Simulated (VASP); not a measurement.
Crystal: Sb2O3.

```
Sb O
1.0
     0.00000    5.57595    5.57595
     5.57595    0.00000    5.57595
     5.57595    5.57595    0.00000
Sb O
8 12
Cartesian
  9.8724 9.8724 9.8724
  4.0674 7.0845 7.0845
  6.8554 6.8554 9.8724
  7.0845 4.0674 7.0845
  9.8724 6.8554 6.8554
  4.0674 4.0674 4.0674
  6.8554 9.8724 6.8554
  7.0845 7.0845 4.0674
  2.0770 5.5759 5.5759
  2.7880 4.8650 2.7880
  9.0749 5.5759 5.5759
  2.7880 0.7109 2.7880
  5.5759 2.0770 5.5759
  2.7880 2.7880 4.8650
  5.5759 9.0749 5.5759
  2.7880 2.7880 0.7109
  0.7109 2.7880 2.7880
  5.5759 5.5759 2.0770
  4.8650 2.7880 2.7880
  5.5759 5.5759 9.0749
```

Measurements of this composition are mostly on another form, of space group No. 56.

| Property | Result |
| --- | --- |
| Program | VASP 6.6.1 |
| Task | relaxation of cell and atoms |
| Functional | PBE |
| Potentials or basis | VASP PAW PBE potentials, release 64 (Sb, O) |
| Cutoff | 600 eV |
| k mesh | 4 × 4 × 4 |
| Occupations | gaussian, width 0.03 eV |
| Spin | no spin polarisation |

At the start: pressure 6.1 GPa; volume 17.34 Å³/atom.

Q: Where does the relaxation end?

A: Over 12 steps the energy falls by 18.3 meV/atom and the volume is 18.90 Å³/atom (+9.0 %); space group Fd-3m (No. 227, to 0.05 Å).

The path:
```csv
step,energy change (eV),largest force (eV/Å),pressure (GPa),volume (Å³)
1,0.0000,0.9668,6.09,346.73
2,0.6029,2.2112,-7.83,380.83
3,-0.2942,0.3443,0.19,358.43
4,-0.2944,0.3182,0.31,358.17
5,-0.3320,0.1587,0.22,360.83
6,-0.3399,0.0677,0.15,362.77
7,-0.3439,0.0614,0.14,363.88
8,-0.3537,0.0436,0.15,367.22
9,-0.3638,0.0298,0.20,373.97
10,-0.3647,0.0544,0.22,377.17
11,-0.3416,0.3509,-1.37,383.37
12,-0.3651,0.0026,0.00,377.98
```

Final structure:
```xyz
20
Lattice="0.0000 5.7387 5.7387 5.7387 0.0000 5.7387 5.7387 5.7387 0.0000" Properties=species:S:1:pos:R:3 pbc="T T T"
Sb   10.1849   10.1849   10.1849
Sb    4.1618    7.3156    7.3156
Sb    7.0311    7.0311   10.1849
Sb    7.3156    4.1618    7.3156
Sb   10.1849    7.0311    7.0311
Sb    4.1618    4.1618    4.1618
Sb    7.0311   10.1849    7.0311
Sb    7.3156    7.3156    4.1618
O     2.1267    5.7387    5.7387
O     2.8693    4.9961    2.8693
O     9.3507    5.7387    5.7387
O     2.8693    0.7426    2.8693
O     5.7387    2.1267    5.7387
O     2.8693    2.8693    4.9961
O     5.7387    9.3507    5.7387
O     2.8693    2.8693    0.7426
O     0.7426    2.8693    2.8693
O     5.7387    5.7387    2.1267
O     4.9961    2.8693    2.8693
O     5.7387    5.7387    9.3507
```

Run time: the PBE cell relaxation behind this (20 atoms in its input) took 12 min (wall time) on 4 MPI ranks of Intel Xeon 6975P-C (Granite Rapids). Command: `mpirun -np 4 vasp_std > vasp.out`. The host was shared with other jobs, which can slow a run.
